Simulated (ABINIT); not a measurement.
# Au (Im-3m) in ABINIT: equation of state

How stiff is Au in PBEsol, and what volume does it want? The cell is scaled to several volumes.

Everything below comes from runs of ABINIT 10.8.3 (patched build). Logs are shortened: lines on timing, memory, paths and dates and some standing lists are left out, and cuts for length are marked. The log counts tension as positive stress, the text compression.

## 1. Starting point

Symmetry: Im-3m, No. 229, cubic system. The conventional cell has a = 3.315 Å, b = 3.315 Å, c = 3.315 Å, α = 90.00°, β = 90.00°, γ = 90.00°. Au (site symmetry m-3m) is surrounded by 8 Au at 2.87 Å.

This isn't the form of Au at room conditions, which is fcc.

## 2. Equation of state, PBEsol

run.abi reads:

```
# Datasets: one volume each
ndtset 7
getwfk -1
scalecart1 3*0.9795861087
scalecart2 3*0.9864848297
scalecart3 3*0.9932883884
scalecart4 3*1.0000000000
scalecart5 3*1.0066227096
scalecart6 3*1.0131594038
scalecart7 3*1.0196128224

# Pseudopotentials
pp_dirpath "./"
pseudos "Au.upf"

# Structure
acell 2.8704741098 2.8704741098 2.8704741098 Angstrom
rprim
    -0.5773502692     0.5773502692     0.5773502692
     0.5773502692    -0.5773502692     0.5773502692
     0.5773502692     0.5773502692    -0.5773502692
ntypat 1
znucl 79
natom 1
typat 1
xred
     0.0000000000     0.0000000000     0.0000000000

# Plane-wave basis
ecut 38.0

# k points
kptopt 1
ngkpt 11 11 11
nshiftk 1
shiftk 0.0 0.0 0.0

# Exchange and correlation
ixc -116133

# Bands and occupations
nband 14
occopt 3
tsmear 0.05 eV

# SCF cycle
nstep 100
tolvrs 1.0e-10

# Output
iomode 3
prtwf 1
prtden 0
prteig 0
prtebands 0
```

Potentials or basis: PseudoDojo NC SR PBEsol v0.4.1 standard.

Started as:

```bash
$ abinit run.abi > log 2>&1
```

run.abo:

```text
.Version 10.8.3 of ABINIT
 DATASET    1 : space group Im -3 m (#229); Bravais cI (body-center cubic)
================================================================================
 Values of the parameters that define the memory need for DATASET  1.
     intxc =       0    ionmov =       0      iscf =       7    lmnmax =       7
     lnmax =       7     mgfft =      30  mpssoang =       4    mqgrid =    3001
     natom =       1  nloc_mem =       1    nspden =       1   nspinor =       1
    nsppol =       1      nsym =      48    n1xccc =    2501    ntypat =       1
    occopt =       3   xclevel =       2
       mpw =        1308          nfft =       27000          nkpt =          56
================================================================================
================================================================================
[... 61 lines left out ...]
 DATASET    7 : space group Im -3 m (#229); Bravais cI (body-center cubic)
================================================================================
 Values of the parameters that define the memory need for DATASET  7.
     intxc =       0    ionmov =       0      iscf =       7    lmnmax =       7
     lnmax =       7     mgfft =      32  mpssoang =       4    mqgrid =    3001
     natom =       1  nloc_mem =       1    nspden =       1   nspinor =       1
    nsppol =       1      nsym =      48    n1xccc =    2501    ntypat =       1
    occopt =       3   xclevel =       2
       mpw =        1470          nfft =       32768          nkpt =          56
================================================================================
================================================================================

--------------------------------------------------------------------------------
------------- Echo of variables that govern the present computation ------------
--------------------------------------------------------------------------------
 -outvars: echo values of preprocessed input variables --------
            acell      5.4244099190E+00  5.4244099190E+00  5.4244099190E+00 Bohr
              amu      1.96966540E+02
             ecut      3.80000000E+01 Hartree
           getwfk          -1
                       outvar_i_n : Printing only first  50 k-points.
              ixc     -116133
           jdtset        1    2    3    4    5    6    7
                       outvar_i_n : Printing only first  50 k-points.
         kptrlatt       11    0    0      0   11    0      0    0   11
          kptrlen1     5.84504427E+01
          kptrlen2     5.88620790E+01
          kptrlen3     5.92680373E+01
          kptrlen4     5.96685091E+01
          kptrlen5     6.00636763E+01
          kptrlen6     6.04537111E+01
          kptrlen7     6.08387770E+01
[... 34 lines left out ...]
            rprim6    -5.8494785453E-01  5.8494785453E-01  5.8494785453E-01
                       5.8494785453E-01 -5.8494785453E-01  5.8494785453E-01
                       5.8494785453E-01  5.8494785453E-01 -5.8494785453E-01
            rprim7    -5.8867373749E-01  5.8867373749E-01  5.8867373749E-01
                       5.8867373749E-01 -5.8867373749E-01  5.8867373749E-01
                       5.8867373749E-01  5.8867373749E-01 -5.8867373749E-01
          spgroup         229
           tolvrs      1.00000000E-10
           tsmear      1.83746611E-03 Hartree
            typat      1
                       outvars : Printing only first  50 k-points.
            znucl       79.00000

================================================================================

 chkinp: Checking input parameters for consistency, jdtset=   1.

 chkinp: Checking input parameters for consistency, jdtset=   2.
[... 29 lines left out ...]
 getcut: wavevector=  0.0000  0.0000  0.0000  ngfft=  30  30  30
         ecut(hartree)=     38.000   => boxcut(ratio)=   2.03455

--- Pseudopotential description ------------------------------------------------
- pspini: atom type   1  psp file is ./Au.upf
12 -116133 3 -1 1340                          pspcod,pspxc,lmax,lloc,mmax
     nproj     2     2     2     1

   6.12166457E+02                                ecore*ucvol(ha*bohr**3)
--------------------------------------------------------------------------------

================================================================================

--- !BeginCycle
iteration_state: {dtset: 1, }
solver: {iscf: 7, nstep: 100, nline: 4, wfoptalg: 0, }
tolerances: {tolvrs: 1.00E-10, }
...
[... 938 lines left out ...]
-Cartesian components of stress tensor (GPa)         [Pressure= -1.4711E+01 GPa]
- sigma(1 1)=  1.47107287E+01  sigma(3 2)=  0.00000000E+00
- sigma(2 2)=  1.47107287E+01  sigma(3 1)=  0.00000000E+00
- sigma(3 3)=  1.47107287E+01  sigma(2 1)=  0.00000000E+00

== END DATASET(S) ==============================================================
================================================================================

 -outvars: echo values of variables after computation  --------
            acell      5.4244099190E+00  5.4244099190E+00  5.4244099190E+00 Bohr
           etotal1    -1.4742123481E+02
           etotal2    -1.4742103899E+02
           etotal3    -1.4742058874E+02
           etotal4    -1.4741991912E+02
           etotal5    -1.4741906018E+02
           etotal6    -1.4741803758E+02
           etotal7    -1.4741687387E+02
            fcart1    -0.0000000000E+00 -0.0000000000E+00 -0.0000000000E+00
            fcart2    -0.0000000000E+00 -0.0000000000E+00 -0.0000000000E+00
            fcart3    -0.0000000000E+00 -0.0000000000E+00 -0.0000000000E+00
            fcart4    -0.0000000000E+00 -0.0000000000E+00 -0.0000000000E+00
            fcart5    -0.0000000000E+00 -0.0000000000E+00 -0.0000000000E+00
            fcart6    -0.0000000000E+00 -0.0000000000E+00 -0.0000000000E+00
            fcart7    -0.0000000000E+00 -0.0000000000E+00 -0.0000000000E+00
            rprim1    -5.6556430356E-01  5.6556430356E-01  5.6556430356E-01
                       5.6556430356E-01 -5.6556430356E-01  5.6556430356E-01
                       5.6556430356E-01  5.6556430356E-01 -5.6556430356E-01
[... 17 lines left out ...]
                       5.8867373749E-01  5.8867373749E-01 -5.8867373749E-01
           strten1     2.3158360355E-05  2.3158360355E-05  2.3158360355E-05
                       0.0000000000E+00  0.0000000000E+00  0.0000000000E+00
           strten2     1.3465728640E-04  1.3465728640E-04  1.3465728640E-04
                       0.0000000000E+00  0.0000000000E+00  0.0000000000E+00
           strten3     2.3064416419E-04  2.3064416419E-04  2.3064416419E-04
                       0.0000000000E+00  0.0000000000E+00  0.0000000000E+00
           strten4     3.1344530332E-04  3.1344530332E-04  3.1344530332E-04
                       0.0000000000E+00  0.0000000000E+00  0.0000000000E+00
           strten5     3.8500375956E-04  3.8500375956E-04  3.8500375956E-04
                       0.0000000000E+00  0.0000000000E+00  0.0000000000E+00
           strten6     4.4680902129E-04  4.4680902129E-04  4.4680902129E-04
                       0.0000000000E+00  0.0000000000E+00  0.0000000000E+00
           strten7     5.0000750427E-04  5.0000750427E-04  5.0000750427E-04
                       0.0000000000E+00  0.0000000000E+00  0.0000000000E+00
 Calculation completed.
```

Run time: 4 min. Hardware: 1 thread of AMD EPYC 7R43 (Zen 3), shared host; peak memory 0.09 GiB.

Results:

```yaml
Equilibrium_volume: "17.04 Å³/atom (rough: see the caveat)"
Bulk_modulus: 168 GPa (rough)
```

Energy against volume, from the lowest point:
| volume (Å³/atom) | energy (meV/atom) |
| --- | --- |
| 17.115 | 0.00 |
| 17.479 | 5.33 |
| 17.843 | 17.58 |
| 18.207 | 35.80 |
| 18.571 | 59.17 |
| 18.935 | 87.00 |
| 19.299 | 118.67 |

Caveat: pressures at fixed basis lie under the slope of the energies; the minimum lies near or beyond the end of the volumes run. Spin-orbit coupling is left out, which matters for the levels of Au.
